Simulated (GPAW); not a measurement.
Runs of GPAW 26.7.0 on TiOs. The structure is cubic, space group Pm-3m (No. 221). Conventional cell: a = 3.080 Å, b = 3.080 Å, c = 3.080 Å, α = 90.00°, β = 90.00°, γ = 90.00°. Os (site symmetry m-3m) has 8 Ti at 2.67 Å as nearest neighbours. Ti (site symmetry m-3m) is surrounded by 8 Os at 2.67 Å. 

```csv
task,level,potentials or basis,spin,U,cell,k mesh,k mesh for the DOS,dos width,band path,band points,optimizer,gap on the mesh (eV),pressure (GPa)
density of states,PBE+U,"GPAW PAW data sets (gpaw-data 1.2.1), pw",off,"Os d U = 2 eV, Ti d U = 2 eV",as given,9 × 9 × 9,13 × 13 × 13,0 eV,-,-,-,none,5.3
density of states,PBE,"GPAW PAW data sets (gpaw-data 1.2.1), pw",off,-,as given,9 × 9 × 9,13 × 13 × 13,0 eV,-,-,-,none,3.2
single point,PBE,"GPAW PAW data sets (gpaw-data 1.2.1), pw",off,-,as given,9 × 9 × 9,-,-,-,-,-,none,3.2
band structure,PBEsol,"PAW data sets generated in the run's folder for this functional, pw",off,-,as given,7 × 7 × 7,-,-,"GXMGRX,MR",60,-,-,-4.4
density of states,PBE+U,"GPAW PAW data sets (gpaw-data 1.2.1), pw",off,"Os d U = 3 eV, Ti d U = 3 eV",as given,9 × 9 × 9,13 × 13 × 13,0 eV,-,-,-,none,6.6
relaxation of cell and atoms,PBEsol,"PAW data sets generated in the run's folder for this functional, pw",off,-,relaxed,7 × 7 × 7,-,-,-,-,BFGS,none,0.0
density of states,PBE+U,"GPAW PAW data sets (gpaw-data 1.2.1), pw",off,"Os d U = 4 eV, Ti d U = 4 eV",as given,9 × 9 × 9,13 × 13 × 13,0 eV,-,-,-,none,(a)
band structure,PBEsol,"PAW data sets generated in the run's folder for this functional, pw","SOC, no magnetisation",-,as given,7 × 7 × 7,-,-,"GXMGRX,MR",60,-,-,-4.4
```

Alike in all rows: cutoff (eV) 600; smearing fermi-dirac 0.05 eV.

Question: Estimate the missing entries.

Answer: (a) 8.1.

Caveats: U without spin polarisation on a metal has little footing (some runs); the U is typed as a test and isn't derived for this compound (some runs); the density grid can change from cell to cell, which puts small steps into energies and stress (some runs); spin-orbit coupling is left out, which moves the levels of the heavy elements (some runs); the real-space grid changes only in steps as the cell moves (some runs); spin-orbit coupling was added after a scalar SCF, so levels and gaps hold it while energy, forces, pressure and moments don't (some runs); this program's spin-orbit splittings come out too wide for heavy elements (some runs).

A k mesh can miss the band edges, and rows without SOC leave out spin-orbit coupling on Os.

A gap of «none» marks a metal or a gap under the smearing width.

Run times: 8 timed runs behind this (inputs of 2 atoms) needed 18 s to 1.9 min of wall time each (median 70 s), on one thread of Arm Neoverse V2. Among them: PBE single point, 18 s; PBEsol band structure (2 runs), 31 to 33 s each; PBEsol cell relaxation, 32 s. Each time covers all that its run computed. The hosts were shared with other jobs.
